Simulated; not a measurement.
# GaN (P6_3mc): volume and gaps against pressure

```
CELL_PARAMETERS angstrom
3.18310 0.00000 0.00000
-1.59155 2.75665 0.00000
0.00000 0.00000 5.18358
ATOMIC_POSITIONS crystal
Ga 0.33333 0.66667 0.99911
Ga 0.66667 0.33333 0.49911
N 0.33333 0.66667 0.37589
N 0.66667 0.33333 0.87589
```

This is the zero-pressure cell under r²SCAN. Cell and atoms are relaxed by PAW (default files of the program, cutoff 500 eV, stress met within about 0.05 GPa) at each pressure, in this structure whether or not another phase would take over; P is the pressure reached, less that of this cell. Levels come from r²SCAN, PAW on the program's default frozen-core files (fitted under PBE), scalar-relativistic; k mesh 8×8×4, fixed occupations, cutoff 500 eV. Conduction levels are in eV over the valence top (at Γ), at fixed fractional wave vectors. Zone-centre phonons come from finite displacements by PAW, without the LO-TO term.

```csv
P (GPa),V/V₀,c/a,Γ,A ∥ z,L (oblique),M ⊥ z,E2 (cm⁻¹),B1 (cm⁻¹)
-1.99,1.0103,1.6284,2.279,4.711,4.868,5.558,142.9,687.5
0.00,1.0000,1.6285,2.351,4.781,4.903,5.591,142.6,696.5
2.01,0.9900,1.6285,2.421,4.849,4.937,5.622,142.1,705.4
4.02,0.9806,1.6285,2.488,4.914,4.969,5.652,141.6,714.1
6.99,0.9675,1.6285,2.582,5.006,5.013,5.693,140.8,726.5
9.99,?,?,?,?,?,?,?,?
14.98,0.9361,1.6287,2.811,5.231,5.118,5.792,138.3,757.5
```

Problem. Fit the third-order Birch-Murnaghan equation to the rows shown.

Solution. With f = [(V₀/V)^(2/3) − 1]/2, the normalised pressure F = P/[3f(1 + 2f)^(5/2)] is 197.2 GPa at f = -0.0034, 196.6 GPa at f = 0.0033, 197.2 GPa at f = 0.0066, 197.7 GPa at f = 0.0112, 198.7 GPa at f = 0.0225. The line F = B₀[1 + (3/2)(B′ − 4)f] gives B₀ = 196.9 GPa and B′ = 4.2.

Problem. What are the volume deformation potentials and pressure coefficients of these levels at zero pressure?

Solution. 

```csv
level,dE/dlnV (eV),dE/dP = −(dE/dlnV)/B₀ (meV/GPa),mean slope up to 2.0 GPa (meV/GPa)
Γ,-6.97,35.4,34.8
A ∥ z,-6.81,34.6,34.0
L (oblique),-3.39,17.2,16.9
M ⊥ z,-3.16,16.0,15.6
```

dE/dlnV is the slope of a cubic fit in ln V at V₀. The last column is read from two rows and shows how the slope bends with pressure.

Problem. What mode Grüneisen parameters follow?

Solution. γ = −d ln ω/d ln V at V₀ from a quadratic fit in ln V: E2 -0.28, B1 1.27.

Problem. What belongs in the row at 9.99 GPa?

Solution. The fits give V/V₀ = 0.9550 and Γ = 2.672 eV. Computed: V/V₀ = 0.9551, c/a = 1.6285, Γ = 2.671, A ∥ z = 5.094, L (oblique) = 5.055, M ⊥ z = 5.732, E2 (cm⁻¹) = 140.0, B1 (cm⁻¹) = 738.5.

Caveats: no other phase was computed; many crystals of this kind change structure within this range, and rows or crossings beyond such a change describe a metastable lattice; frozen-core PAW files fitted under PBE, their cores solved anew for the functional of the run; no spin-orbit coupling on heavy atoms; semilocal gaps are low, and the spacing of valleys can be off by tenths of an eV; levels are read at fixed fractional k, so an edge that moves off these points is missed.

Run times: 21 timed runs behind this took 2.2 to 18 s of wall time each (median 9.7 s), on 2 threads of Intel Xeon 6975P-C (Granite Rapids). Of these: r2SCAN relaxation (7 runs, 4 atoms), 6.5 to 12 s each; r2SCAN phonon run (7 runs), 15 to 18 s each. Launch command: `dft run input.yaml --threads 2 --pin off --max-ram 5120MiB --backend cpu --events-out ev --progress --plain --runs-dir out`. Each time covers all that its run computed. The hosts were shared, and the program was a development build.
